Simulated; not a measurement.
# A series in volume scale on HfZrCN

Free energy against uniform scaling of the volume at fixed shape and fractions; periodic cell, basis, potentials, k mesh and filling as listed. The results are calculated, by an electronic-structure code.

The cell before it is scaled or strained (space group R3m, No. 160):
```
HfZrCN
1.0
      1.6376     0.9455     5.3616
     -1.6376     0.9455     5.3616
      0.0000    -1.8909     5.3616
Zr Hf C N
1 1 1 1
Direct
  0.50130 0.50130 0.50130
  0.99904 0.99904 0.99904
  0.25206 0.25206 0.25206
  0.74760 0.74760 0.74760
```

Settings of every row: functional PBEsol; dispersion none; potentials PAW; wave cutoff 500 eV; density cutoff 2000 eV; k mesh 8x8x8; k shift 0x0x0; occupations fermi dirac; smearing width 0.1 eV; spin none; SCF threshold exponent -9.

Limits: coarse k mesh, up to 40 meV an atom off; odd electron count without spin; stress loosely converged; no spin-orbit coupling, which can matter with elements this heavy; the cell comes from a prototype or a list of computed structures and needn't be the stable phase.

| row | volume scale | V (Å³/atom) | pressure (GPa) | energy above lowest point (meV/atom) |
| --- | --- | --- | --- | --- |
| 1 | 0.88 | 10.958 | 30.51 | 96.3 |
| 2 | 0.92 | 11.456 | 15 | 26.5 |
| 3 | 0.96 | 11.954 | 2.47 | 0 |
| 4 | 1 | 12.452 | ? | ? |
| 5 | 1.04 | 12.95 | -15.84 | 45.6 |
| 6 | 1.08 | 13.448 | -22.44 | 105.4 |
| 7 | 1.12 | 13.946 | -27.76 | 183.8 |

Question: what pressure and energy above lowest point should row 4 give?

Worked fit of pressure. Take u = (V_r/V)^(2/3) − 1 with V_r = 12.452 Å³ an atom, which is twice the finite (Eulerian) strain; such expansions in the strain, on which the Birch-Murnaghan equation of state is built, carry the rest volume and the bulk modulus. The shown rows have u = 0.08894, 0.05715, 0.02758, -0.0258, -0.05001, -0.07276. Least squares give pressure = −7.654 + 340.84 × u + 934.4 × u² + 653 × u³ GPa; a parabola predicts inner rows, each left out in turn, worse (root mean square 0.12 against 0.0056 GPa). All shown rows lie on it to the printed digit. The pressure vanishes at u = 0.0212, or V = 12.07 Å³ an atom, and there the bulk modulus at fixed shape and fractions is B = −V dP/dV = (2/3)(1 + u) dP/du = 260 GPa. Letting shape and atoms relax would as a rule lower it, by much in layered, chain or molecular crystals. The withheld row has u = 0, so the fit gives −7.654 + 340.84 × (0) + 934.4 × (0)² + 653 × (0)³ = -7.65 GPa.

The calculation gave -7.65 GPa. The fit meets it to the printed digit.

Worked fit of energy above lowest point. Take u = (V_r/V)^(2/3) − 1 with V_r = 12.452 Å³ an atom, which is twice the finite (Eulerian) strain; such expansions in the strain, on which the Birch-Murnaghan equation of state is built, carry the rest volume and the bulk modulus. The shown rows have u = 0.08894, 0.05715, 0.02758, -0.0258, -0.05001, -0.07276. Least squares give energy above lowest point = 8.65 − 891.3 × u + 20955 × u² + 1662 × u³ meV/atom; a parabola predicts inner rows, each left out in turn, worse (root mean square 0.32 against 0.078 meV/atom). All shown rows lie on it to the printed digit. Its lowest point lies at u = 0.0212, or V = 12.07 Å³ an atom, and the curvature there gives the bulk modulus at fixed shape and fractions, B = (4/9)(1 + u)² E″(u)/V = 259 GPa. Letting shape and atoms relax would as a rule lower it, by much in layered, chain or molecular crystals. The withheld row has u = 0, so the fit gives 8.65 − 891.3 × (0) + 20955 × (0)² + 1662 × (0)³ = 8.7 meV/atom.

The calculation gave 8.6 meV/atom. The fit lies 0.1 meV/atom (1.2 % of the value, 0.054 % of the column's range) above it, one unit of the last digit.

Timing: 7 timed runs behind this (inputs of 4 atoms) took 7.8 to 13 s of wall time each (median 11 s), on one thread of Arm Neoverse V2. The hosts were shared, and the program was a development build.
